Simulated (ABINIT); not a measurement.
LaSb: single point with PBEsol

Crystal: LaSb.

```
La Sb
1.0
     0.00000    3.24500    3.24500
     3.24500    0.00000    3.24500
     3.24500    3.24500    0.00000
La Sb
1 1
Direct
  0.00000 0.00000 0.00000
  0.50000 0.50000 0.50000
```

```
Program             : ABINIT 10.8.3 (patched build)
Task                : single point
Functional          : PBEsol
Potentials or basis : PseudoDojo NC SR PBEsol v0.4.1 standard
Cutoff              : 1361 eV
k mesh              : 5 × 5 × 5
Occupations         : fermi-dirac, width 0.05 eV
Spin                : no spin polarisation
```

```
Pressure                                              : -1.0 GPa
Band gap on the k mesh                                : none (metal or under the smearing width)
Valence electrons inside the program's atomic spheres : La 6.04; Sb 11.26
```

Levels at points of the mesh, in eV from the Fermi level:
```csv
k point,band 10,band 11,band 12,band 13,band 14,band 15,band 16,band 17
"(0.00, 0.00, 0.00)",-8.84,0.34,0.34,0.34,1.40,1.40,1.40,2.08
```

Wall time 74 s on 4 MPI ranks on Arm Neoverse V2, on a shared host, peak memory 0.52 GiB a rank.

Spin-orbit coupling is left out, which matters for the levels of La, Sb.
